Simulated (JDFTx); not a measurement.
TiSi in JDFTx: convergence with smearing width

TiSi:

```xyz
2
Lattice="1.8162 -2.1176 0.0000 1.8162 2.1176 0.0000 0.0000 0.0000 3.8039" Properties=species:S:1:pos:R:3 pbc="T T T"
Ti    1.8162    0.0000    0.0000
Si    0.0000    0.0000    1.9020
```

The cell comes from a database or a generator and needn't be the stable form of this composition.

| Quantity | Value |
| --- | --- |
| Program | JDFTx 1.7.0 (patched build) |
| Task | convergence study |
| Functional | PBE |
| Potentials or basis | SG15-PBE-1.2 with smoothed tails |
| Cutoff | 1088 eV |
| Density cutoff | 8708 eV |
| k mesh | 8 × 8 × 6 |
| Occupations | fermi-dirac, width 0.3 eV |
| Spin | no spin polarisation |

These are the settings of the first run; the series varies smearing width, with any setting tied to it.

Hardware: 1 thread of Intel(R) Xeon(R) Platinum 8488C (Sapphire Rapids), on a shared host.

The values tried are 0.3 eV, 0.2 eV, 0.15 eV, 0.1 eV, 0.05 eV, 0.025 eV, 0.01 eV, loosest first. From which on does the energy stay within 1 meV/atom of the tightest run that finished?

From 0.2 eV on.

| smearing width | energy less the tightest run, at zero smearing (meV/atom) | pressure (GPa) | SCF cycles | CPU time (s) | peak memory (GiB) |
| --- | --- | --- | --- | --- | --- |
| 0.3 eV | 3.38 | 1.50 | 21 | 97 | 0.17 |
| 0.2 eV | 0.22 | 0.80 | 21 | 96 | 0.17 |
| 0.15 eV | -0.43 | 0.59 | 21 | 94 | 0.16 |
| 0.1 eV | -0.42 | 0.45 | 21 | 95 | 0.17 |
| 0.05 eV | -0.31 | 0.39 | 21 | 92 | 0.17 |
| 0.025 eV | -0.12 | 0.38 | 22 | 96 | 0.17 |
| 0.01 eV | 0.00 | 0.37 | 21 | 95 | 0.17 |

Against the tightest run, the pressure stays within 0.1 GPa from 0.1 eV on. Narrower smearing needs a denser k mesh, so at a fixed mesh the narrowest width isn't the most accurate. The tightest run that finished is the yardstick and may itself not be fully converged.
